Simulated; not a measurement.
A crystal relaxed with r2SCAN has space group Pnma (No. 62) and a = 13.344 Å, b = 4.019 Å, c = 5.611 Å.

| atom | site | x | y | z |
| --- | --- | --- | --- | --- |
| Na | 4c | 0.8954 | 0.2500 | 0.5588 |
| C | 4c | 0.1154 | 0.2500 | 0.8764 |
| S | 4c | 0.1854 | 0.2500 | 0.1141 |
| Xx | 4c | 0.9340 | 0.7500 | 0.2977 |

With r2SCAN the valence top lies at Γ–Z (0.15 of the way from Γ) and the conduction bottom at Γ–Z (0.95 of the way from Γ), 4.58 eV higher; the smallest vertical gap, at Γ–Z (0.90 of the way from Γ), is 4.69 eV. With HSE06 the valence top lies at Γ–Z (0.15 of the way from Γ) and the conduction bottom at Γ–Z (0.95 of the way from Γ), 5.34 eV higher; the smallest vertical gap, at Γ, is 5.44 eV. A second conduction valley, at Y, lies only 39 meV higher, so their order isn't settled. Meshes: r2SCAN 2×6×4, HSE06 2×4×4. r2SCAN's ε∞ is 2.6, 2.3 and 3.1 along x, y and z.

Problem. Which element is Xx?
A. N
B. Bi
C. P
D. As

Solution. A. Xx is N: a 16-atom cell of NaCNS (Pnma) from a materials database. Na has 3 N at 2.42–2.54 Å and 3 S at 2.93–2.96 Å; C has 1 N at 1.18 Å and 1 S at 1.63 Å; S has 1 C at 1.63 Å and 3 Na at 2.93–2.96 Å; N has 1 C at 1.18 Å and 3 Na at 2.42–2.54 Å.

No spin polarisation and no zero-point or thermal motion.

Where an edge lies off the special points, it is a point of the mesh or the k point where a search put PBE's edge or least direct gap, reused for the other functionals, whose own edges may lie a little apart.

The meshes of the hybrids are coarse, so their gaps aren't converged to the digits shown.

For a response run the program warns that the ground state's bands aren't all converged, so ε∞ carries an extra error.

Run times: 7 timed runs behind this (inputs of 16 atoms) needed 21 s to 3.1 min of wall time each (median 74 s), on one NVIDIA H100 GPU, with 2 threads of AMD EPYC 7R13 (Zen 3). Of these: r2SCAN single point, 21 s; PBE band structure, 48 s; PBE relaxation, 50 s; r2SCAN relaxation, 74 s; HSE06 single point, 2.9 min. The times give a sense of scale, and aren't a controlled comparison. The hosts were shared, so the times are rough. The program was a development build.
